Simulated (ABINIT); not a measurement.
Set up this calculation in ABINIT 10.8.3 (patched build), as the native input.

| Property | Result |
| --- | --- |
| Task | equation of state |
| Functional | BP86 |
| Dispersion | D3 |
| Potentials or basis | JTH PAW PBE v2.0 |
| Cutoff | 626 eV |
| k mesh | 10 × 10 × 10 |
| Occupations | fermi-dirac, width 0.05 eV |
| Spin | no spin polarisation |
| Fine-grid cutoff | 1224.51 eV |
| Exchange and correlation inside the PAW spheres | full angular mesh (pawxcdev 0, this build's default; the released program takes 1) |

The system is Li2O.

```
O Li
1.0
     0.00000    2.32685    2.32685
     2.32685    0.00000    2.32685
     2.32685    2.32685    0.00000
O Li
1 2
Cartesian
  0.0000 0.0000 0.0000
  1.1634 1.1634 1.1634
  3.4903 3.4903 3.4903
```

The cell comes from a database or a generator and needn't be the stable form of this composition.

These files were run (other wordings do the same):

run.abi

```
# Datasets: one volume each
ndtset 7
getwfk -1
scalecart1 3*0.9795861087
scalecart2 3*0.9864848297
scalecart3 3*0.9932883884
scalecart4 3*1.0000000000
scalecart5 3*1.0066227096
scalecart6 3*1.0131594038
scalecart7 3*1.0196128224

# Pseudopotentials
pp_dirpath "./"
pseudos "O.GGA_PBE-JTH.xml, Li.GGA_PBE-JTH.xml"

# Structure
acell 3.2906690246 3.2906690246 3.2906690246 Angstrom
rprim
     0.0000000000     0.7071067812     0.7071067812
     0.7071067812     0.0000000000     0.7071067812
     0.7071067812     0.7071067812     0.0000000000
ntypat 2
znucl 8 3
natom 3
typat 1 2 2
xred
     0.0000000000     0.0000000000     0.0000000000
     0.2500000000     0.2500000000     0.2500000000
     0.7500000000     0.7500000000     0.7500000000

# Plane-wave basis
ecut 23.0
pawecutdg 45.0

# k points
kptopt 1
ngkpt 10 10 10
nshiftk 1
shiftk 0.0 0.0 0.0

# Exchange and correlation
ixc -106132
vdw_xc 6

# Bands and occupations
nband 10
occopt 3
tsmear 0.00183747

# SCF cycle
nstep 100
tolvrs 1.0e-9

# Output
iomode 3
prtwf 1
prtden 0
prteig 0
prtebands 0
enunit 1
```

Potentials or basis: JTH PAW PBE v2.0.

The run is started by

```bash
$ abinit run.abi > log 2>&1
```

It gave:

```
Equilibrium volume : 7.49 Å³/atom (rough: see the caveat)
Bulk modulus       : 92 GPa (rough)
```

Caveat: pressures at fixed basis lie under the slope of the energies; the minimum lies near or beyond the end of the volumes run; the PAW data sets were made with another functional, which shifts forces and pressure a little.

Run time: 110 s on 1 thread of Arm Neoverse V1, with other jobs on the host, peak memory 0.13 GiB.
